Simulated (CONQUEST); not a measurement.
## Pb under changes of volume

One of the cells (30.323 Å³/atom); the others are scaled copies at fixed shape and fractional positions:

```xyz
2
Lattice="3.5002 0.0000 0.0000 0.0000 3.5002 0.0000 0.0000 0.0000 4.9500" Properties=species:S:1:pos:R:3 pbc="T T T"
Pb    0.0000    0.0000    0.0000
Pb    1.7501    1.7501    2.4750
```

```yaml
Program: CONQUEST 1.3
Functional: PBE
Potentials_or_basis: PseudoDojo NC PBE, DZP, grid of 36 × 36 × 48 points
k_mesh: 8 × 8 × 6
Occupations: fermi-dirac, width 0.05 eV
Spin: no spin polarisation
```

```csv
volume (Å³/atom),energy over the lowest point (meV/atom),pressure (GPa)
28.503,?,?
29.110,50.01,5.3
29.716,32.58,3.9
30.323,19.81,3.0
30.929,9.38,2.3
31.535,2.87,1.3
32.142,0.00,0.4
```

Task: What does the run at 28.503 Å³/atom give?

Result: Energy over the lowest point 72.87 meV/atom; pressure 6.9 GPa.

Worked out: A Birch-Murnaghan fit of order 3 (a polynomial in V^(-2/3)) to the other rows has its minimum at 32.39 Å³/atom, just outside them, with B0 = V·E''(V) = 47 GPa (rough, since the energies scatter). It gives 70.47 meV/atom at 28.503 Å³/atom, against the run's 72.87, and -dE/dV = 5.9 GPa, against 6.9.

Energies are extrapolated to zero smearing.

Caveats: the basis of atomic orbitals isn't converged, which shifts pressures, moduli and gaps; the run breaks the cell's symmetry a little (some runs).

Run times: 7 timed runs behind this (PBE equation of state) took 20 to 23 s of wall time each (median 21 s), on one thread of Intel Xeon 6975P-C (Granite Rapids). Launch command: `Conquest`. The hosts were shared with other jobs, which can slow a run.
